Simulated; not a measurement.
# Ba3LaTa3O12: do the settings matter for the field gradients?

Cell: a computed structure from the Materials Project (it need not be an observed phase), taken as it stands.

Space group R3m:H (No. 160); a = 5.8117, c = 27.9405 Å, γ = 120.00°.

```csv
site,Wyckoff,site symmetry,x,y,z
Ba1,3a,3m,0.0000,0.0000,0.2896
Ba2,3a,3m,0.0000,0.0000,0.7120
Ba3,3a,3m,0.0000,0.0000,0.8669
La,3a,3m,0.0000,0.0000,0.1461
Ta5,3a,3m,0.0000,0.0000,0.4236
Ta6,3a,3m,0.0000,0.0000,0.5766
Ta7,3a,3m,0.0000,0.0000,0.0007
O8,9b,.m,0.1676,0.8324,0.6240
O11,9b,.m,0.8309,0.1691,0.3733
O14,9b,.m,0.1650,0.8350,0.4554
O17,9b,.m,0.8341,0.1659,0.5421
```

One atom of each set is listed; the run and its k-mesh use a cell of 19 atoms with edges of 9.90, 9.90, 9.90 Å.

Reference run. The numbers come from a DFT calculation (PBE, plane waves and PAW, scalar-relativistic, 420 eV cutoff, Γ-centred 5×5×5 k-points, Fermi–Dirac smearing 0.02 eV).

(1) The input is changed as follows: `hamiltonian.xc`: pbe → pbesol. What happens to V_zz (10²¹ V/m²) and η?

Results:

(1) 

```json
{"site": "Ba1", "V_zz reference": "-2.45", "η reference": "0.00", "V_zz changed": "-2.43", "η changed": "0.00"}
{"site": "Ba2", "V_zz reference": "-4.19", "η reference": "0.00", "V_zz changed": "-4.18", "η changed": "0.00"}
{"site": "Ba3", "V_zz reference": "-2.89", "η reference": "0.00", "V_zz changed": "-2.92", "η changed": "0.00"}
{"site": "La", "V_zz reference": "-4.30", "η reference": "0.00", "V_zz changed": "-4.52", "η changed": "0.00"}
{"site": "Ta5", "V_zz reference": "16.98", "η reference": "0.00", "V_zz changed": "16.93", "η changed": "0.00"}
{"site": "Ta6", "V_zz reference": "10.25", "η reference": "0.00", "V_zz changed": "10.25", "η changed": "0.00"}
{"site": "Ta7", "V_zz reference": "3.65", "η reference": "0.00", "V_zz changed": "3.69", "η changed": "0.00"}
{"site": "O8", "V_zz reference": "2.82", "η reference": "0.06", "V_zz changed": "2.68", "η changed": "0.06"}
{"site": "O11", "V_zz reference": "2.12", "η reference": "0.29", "V_zz changed": "1.98", "η changed": "0.30"}
{"site": "O14", "V_zz reference": "2.86", "η reference": "0.85", "V_zz changed": "2.91", "η changed": "0.86"}
{"site": "O17", "V_zz reference": "-1.87", "η reference": "0.36", "V_zz changed": "-1.80", "η changed": "0.23"}
```

The largest change of V_zz is on La, from -4.30 to -4.52. In per cent, |V_zz| changes by -1 to +1 on Ba, +5 on La, 0 to +1 on Ta, -6 to +2 on O (all sites that start above 0.5). At these positions the changed run has forces up to 0.4 eV/Å, so its atoms aren't at their own equilibrium. Its pressure is -7 GPa, against -2 GPa in the reference run. SCF iterations: 8 and 9.

On the reference run: Without spin–orbit coupling the gradients at and beside Ta can be off by some per cent, at some sites by more. With these PAW files V_zz is typically within 2 to 3 % of all-electron values, but misses above 10 % occur on Ta.

Of two timed runs behind this (inputs of 19 atoms), the shorter needed 66 s of wall time and the longer 72 s, on one thread of Intel Xeon Platinum 8259CL (Skylake/Cascade Lake). Launch command: `dft run input.yaml --threads 1 --pin off --max-ram 2560MiB --backend cpu --events-out ev --progress --plain --runs-dir out`. The hosts were shared, and the program was a development build.
